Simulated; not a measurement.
The system is SiS2.

```
S Si
1.0
    -2.78200    4.77250    2.77600
     2.78200   -4.77250    2.77600
     2.78200    4.77250   -2.77600
S Si
4 2
Cartesian
  1.1618 -1.1282 2.7760
  1.6202 5.9007 0.0000
  1.6202 3.6443 2.7760
  1.1618 1.1282 0.0000
  0.0000 0.0000 1.3880
  0.0000 0.0000 4.1640
```

Base run:

| Item | Value |
| --- | --- |
| Program | unnamed code |
| Functional | LDA |
| Potentials or basis | all-electron LAPW, scalar-relativistic |
| Cutoff | 252 eV |
| Density cutoff | 1006 eV |
| Basis error allowed | 0.002 eV/atom |
| k mesh | 7 × 7 × 7 |
| Occupations | fermi-dirac, width 0.05 eV |
| Spin | no spin polarisation |

Its results: band gap on the k mesh 2.58 eV, indirect (least direct gap 2.96 eV); pressure -0.9 GPa; largest force 0.020 eV/Å.

Problem. After a change of settings the same cell gave: band gap on the k mesh 2.78 eV, indirect (least direct gap 3.15 eV); pressure 2.4 GPa; largest force 0.289 eV/Å. Which change was it?
A. functional from LDA to PBEsol
B. functional from LDA to r2SCAN
C. functional from LDA to PBEsol; basis error allowed from 0.002 eV/atom to 0.001 eV/atom
D. functional from LDA to PBE

Solution. D.

PBE binds less tightly than LDA, so the same cell stands under more pressure.

Not every run made on this cell is shown here.

Wall times with 6 atoms in the input: PBEsol single point, 26 s; PBE band structure, 77 s; r2SCAN band structure, 86 s; LDA band structure, 91 s; PBEsol band structure, 96 s. They ran on 4 threads of Intel Xeon Platinum 8259CL (Skylake/Cascade Lake) or Intel Xeon at 2.5 GHz (Skylake/Cascade Lake). Each time covers all that its run computed. The hosts were shared, so the times are rough. The program was a development build.
